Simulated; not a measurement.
**CdS (F-43m): a single-point run**

Wanted: a converged single-point run for CdS (F-43m), and a check of what comes out. The structure is shown as the input types it.

The COD entry's cell or inner coordinates are ideal or old and differ from later refinements, so a difference from it is no clean test against experiment.

Computed with an electronic-structure code (DFT r2SCAN, scalar-relativistic, plane waves, PAW, unless a step's input says otherwise).

### 1 The system as given

It takes space group F-43m (No. 216, cubic). The conventional cell has a = 5.878 Å, b = 5.878 Å, c = 5.878 Å, α = 90.00°, β = 90.00°, γ = 90.00°. Cd (site symmetry -43m) is surrounded by 4 S at 2.55 Å. S (site symmetry -43m) is surrounded by 4 Cd at 2.55 Å.

Structure file:

```cif
data_structure
_symmetry_space_group_name_H-M 'P 1'
_symmetry_Int_Tables_number 1
_cell_length_a 4.1563
_cell_length_b 4.1563
_cell_length_c 4.1563
_cell_angle_alpha 60.000
_cell_angle_beta 60.000
_cell_angle_gamma 60.000
_cell_volume 50.77
loop_
_atom_site_label
_atom_site_type_symbol
_atom_site_fract_x
_atom_site_fract_y
_atom_site_fract_z
_atom_site_occupancy
Cd1 Cd 0.00000 0.00000 0.00000 1
S1 S 0.75000 0.75000 0.75000 1
```

### 2 Running it

The input, input.yaml:

```yaml
crystal:
  lattice:
    - [0.0, 2.9389154368, 2.9389154368]
    - [2.9389154368, 0.0, 2.9389154368]
    - [2.9389154368, 2.9389154368, 0.0]
  atoms:
    - { symbol: Cd, position: [0.0, 0.0, 0.0] }
    - { symbol: S, position: [0.75, 0.75, 0.75] }
basis:
  ecutwfc: 500
  ecutrho_ratio: 4
kpoints:
  mp_grid: { grid: [8, 8, 8] }
hamiltonian:
  xc: r2scan
scf:
  occupations: { method: fermi_dirac, width: 1.0 }
  max_iter: 100
output:
  forces: true
  stress: true
```

The run is started by

```bash
dft run input.yaml --threads 4 --pin off --max-ram 7168MiB --backend cpu --events-out ev --progress --plain --runs-dir out
```

Q: Will this input give a usable result? If not, why, and what should change?

The program finished normally. That alone doesn't make the input a sound one.

The suspect setting: scf.occupations.method is fermi_dirac; scf.occupations.width is 1.0. The width is far wider than usual, so occupations near the Fermi level are blurred and the entropy term grows. A Fermi-Dirac width of 1 eV is an electron temperature of 11600 K.

Run again and compare: set scf.occupations.method to gaussian and scf.occupations.width to 0.05.

Time and hardware: of two timed runs behind this (inputs of 2 atoms), the shorter took 1.3 s of wall time and the longer 1.7 s, on 4 threads of Arm Neoverse V2. Among them: r2SCAN single point, 1.3 s. The hosts were shared, so the times are rough. The program was a development build.
